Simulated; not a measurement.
# CaFe2As2: the effect of fixed moment

CaFe2As2:

```
As Fe Ca
1.0
     0.00000    2.74760    5.90119
     2.74400    0.00000    5.90119
     2.74400    2.74760    0.00000
As Fe Ca
2 2 1
Direct
  0.12376 0.12376 0.87624
  0.87624 0.87624 0.12376
  0.75000 0.75000 0.75000
  0.25000 0.25000 0.25000
  0.50000 0.50000 0.50000
```

The cell is a database's computed one.

Alike in all runs:

| Property | Result |
| --- | --- |
| Program | unnamed code |
| Task | single point |
| Functional | PBEsol |
| Potentials or basis | built-in PAW |
| Cutoff | 420 eV (not typed: the program's choice for these potentials) |
| k mesh | 6 × 6 × 6 |
| Occupations | fermi-dirac, width 0.05 eV |

```tsv
fixed moment	spin	starting moments	energy over the lowest run (meV/atom)	pressure (GPa)	largest force (eV/Å)
0	collinear spin, program default start	-	?	?	?
1.5	collinear spin, ferromagnetic start	[0.0, 0.0, 0.75, 0.75, 0.0] μB	37.1	-11.8	2.40
3	collinear spin, ferromagnetic start	[0.0, 0.0, 1.5, 1.5, 0.0] μB	25.4	-9.6	1.55
4.5	collinear spin, ferromagnetic start	[0.0, 0.0, 2.25, 2.25, 0.0] μB	0.0	-6.6	0.78
6	collinear spin, ferromagnetic start	[0.0, 0.0, 3.0, 3.0, 0.0] μB	22.6	-2.9	0.14
7.5	collinear spin, ferromagnetic start	[0.0, 0.0, 3.75, 3.75, 0.0] μB	198.3	1.6	0.33
9	collinear spin, ferromagnetic start	[0.0, 0.0, 4.5, 4.5, 0.0] μB	602.1	7.1	0.43
12	collinear spin, ferromagnetic start	[0.0, 0.0, 6.0, 6.0, 0.0] μB	2031.5	21.2	1.87
```

Q: What does the run with fixed moment 0 give?

A: Energy over the lowest run 60.0 meV/atom; pressure -12.5 GPa; largest force 2.70 eV/Å.

Worked out: A parabola through the other rows of the energy over the lowest run, of slope -284 meV/atom per unit of fixed moment there, extrapolates to 485.3 meV/atom, against the run's 60.0. A parabola through the other rows of the pressure, of slope 0.445 GPa per unit of fixed moment there, extrapolates to -12.8 GPa, against the run's -12.5. A parabola through the other rows of the largest force, of slope -1 eV/Å per unit of fixed moment there, extrapolates to 3.82 eV/Å, against the run's 2.70.

Caveats: the total moment is fixed, so each spin has its own Fermi level; the PAW data sets come from PBE, with cores solved anew for the run's functional, which leaves a small shift of forces and pressure; the thresholds are loose for stress; forces of over 1 eV/Å show positions far from the minimum, so gaps and moduli don't describe the material at rest (some runs).

Time and hardware: 8 timed runs behind this (PBEsol single point; inputs of 5 atoms) took 8.3 to 22 s of wall time each (median 15 s), on 2 threads of Intel Xeon Platinum 8375C (Ice Lake). Launch command: `dft run input.yaml --threads 2 --pin off --max-ram 5632MiB --backend cpu --events-out ev --progress --plain --runs-dir out`. The hosts were shared with other jobs. The program was a development build.
